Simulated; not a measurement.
input.yaml

```yaml
crystal:
  lattice:
    - [1.8786556753, 1.0846423598, 3.5908797741]
    - [-1.8786556753, 1.0846423598, 3.5908797741]
    - [0.0, -2.1692847197, 3.5908797741]
  atoms:
    - { symbol: P, position: [0.7574911684, 0.7574911684, 0.7574911684] }
    - { symbol: As, position: [0.2425088316, 0.2425088316, 0.2425088316] }
basis:
  ecutwfc: 420
kpoints:
  mp_grid: { grid: [15, 15, 15] }
hamiltonian:
  xc: pbe
scf:
  occupations: { method: gaussian, width: 0.1 }
output:
  forces: true
  stress: true
  eigenvalues: true
```

It can be run as
```bash
dft run input.yaml --threads 1 --pin off --backend cpu --events-out ev --progress --plain --runs-dir out  # memory cap (--max-ram) not shown
```

Computed with an electronic-structure code, DFT PBE, scalar-relativistic, plane waves, PAW.

Part of what the program printed, abridged:

```
Pseudopotentials: kind: paw
Pseudopotential: P, paw, valence charge 5, recommended cutoff 420 eV (normal)
Pseudopotential: As, paw, valence charge 15, recommended cutoff 420 eV (normal)
Functional definition: PBE
Crystal: 2 atoms, lattice volume = 43.902 Å³
Basis set: ecut = 420 eV, 865 PW (Γ), exchange–correlation on 60×60×60 points (8 copies of the dense FFT grid, shifted against one another)
Bands: 14, of which v1, the nominal top of the filled ones, is band 10 counted from 1 (9 counted from 0)
Symmetry: 6 space group operations
Space group: R3m (ITA 160), of the structure as read, at distance tolerance 3.5e-5 Å
k-points: 344 of 3375 (time reversal used)
Initial density: superposition of atomic densities (neutral atoms: chi_scale 0, normalization atom), corrected by the library's trained network
Initial wavefunctions: pseudopotential atomic-orbital guess
Functional: x = pbe(κ = 0.804, μ = 0.21951497), c = pbe(β = 0.06672455)
SCF iter   1: F=—  HF=-5611.079728 eV  |F-HF|=—  |Δ(HF+E_count)|=         —  Δρ=1.85e-3  dr2=1.36e-3  ethr=1.77e-3  ⟨swp⟩=5.8  Hψ=28014  notcnv=0
SCF iter   2: F=—  HF=-5611.078896 eV  |F-HF|=—  |Δ(HF+E_count)|=   8.32e-4  Δρ=1.00e-3  dr2=4.18e-4  ethr=6.78e-6  ⟨swp⟩=3.3  Hψ=12410  notcnv=0
SCF iter   3: F=—  HF=-5611.078996 eV  |F-HF|=—  |Δ(HF+E_count)|=   9.99e-5  Δρ=3.27e-4  dr2=5.93e-5  ethr=2.09e-6  ⟨swp⟩=2.8  Hψ=8165  notcnv=0
SCF iter   4: F=—  HF=-5611.078975 eV  |F-HF|=—  |Δ(HF+E_count)|=   2.07e-5  Δρ=1.44e-4  dr2=1.44e-5  ethr=2.96e-7  ⟨swp⟩=2.4  Hψ=8203  notcnv=0
SCF iter   5: F=—  HF=-5611.078980 eV  |F-HF|=—  |Δ(HF+E_count)|=   4.66e-6  Δρ=4.66e-5  dr2=7.80e-7  ethr=7.18e-8  ⟨swp⟩=3.0  Hψ=8387  notcnv=0
SCF iter   6: F=-5611.078981 eV  HF=-5611.078981 eV  |F-HF|=3.03e-8  |Δ(HF+E_count)|=   7.41e-7  Δρ=1.02e-5  dr2=4.21e-8  ethr=5.00e-10  ⟨swp⟩=5.0  Hψ=26708  notcnv=0
SCF 1 converged in 6 iterations: F = -5611.078981 eV  dr2 = 4.21e-8
SCF converged after 6 iterations
Free energy (F): -5611.078981 eV
Harris-Foulkes:  -5611.078981 eV  (|F-HF|=3.03e-8)
Internal energy: -5611.075246 eV  (E = F + TS)
E sigma→0 (E₀):  -5611.077113 eV
Entropy (-TS):   -0.003735 eV (-1.868 meV/atom)
Fermi energy:    7.720948 eV
--- Per-component energies (eV) ---
  E_band       = -260.955012
  E_kinetic    = 165.325921
  E_local      = -1953.982595  (includes V_loc(G=0)·N_el)
  E_nonlocal   = -637.364629
  E_hartree    = 1037.566603
  E_xc         = -137.431190
  E_vxc        = -135.685123  (∫ρ·V_xc dr)
  E_paw        = -2403.654322  (= ΣΔE_a)
  E_vpaw       = 225.618841  (= ΣTr[D̂ρ^β])
  E_aug_tail   = 0.000011  (compensation charges beyond the density's cutoff)
  E_ewald      = -1681.535045
  E_smearing   = -0.003735  (= −TS)
--- Forces (eV/Å), atoms counted from 1 ---
  atom   1  P      0.00000000     0.00000000     1.51050142
  atom   2  As     0.00000000     0.00000000    -1.51048391
--- Stress (GPa, compression-positive) ---
       -8.254155       0.000000       0.000000
        0.000000      -8.254155       0.000000
        0.000000       0.000000     -17.664458
  P = ⅓ Tr σ = -11.3909 GPa (-113.909 kbar)
--- Band table (eV; the first three rows and the last of 344) ---
  k-point 0: bands = ["-28.2900", "-28.2860", "-28.2860", "-28.2818", "-28.2818", "-5.7596", "2.1399", "5.0047", "6.8386", "6.8386", "11.0675", "11.0675", "11.4599", "13.3756"]
  k-point 1: bands = ["-28.2899", "-28.2861", "-28.2861", "-28.2817", "-28.2816", "-5.7023", "1.9921", "5.0690", "6.7736", "6.8221", "10.8522", "10.8670", "11.3435", "13.3560"]
  k-point 2: bands = ["-28.2897", "-28.2862", "-28.2861", "-28.2817", "-28.2813", "-5.5311", "1.5798", "5.2190", "6.6488", "6.7810", "10.3039", "10.3780", "10.9087", "13.6047"]
  k-point 343: bands = ["-28.2895", "-28.2857", "-28.2857", "-28.2818", "-28.2817", "-3.8232", "-2.5350", "6.6431", "7.2343", "7.8912", "8.6619", "9.2597", "9.9587", "16.3947"]
```

Self-consistency was reached.

The PBE single point behind this (2 atoms in its input) took 22 s on one thread (processor not recorded). The program was a development build.
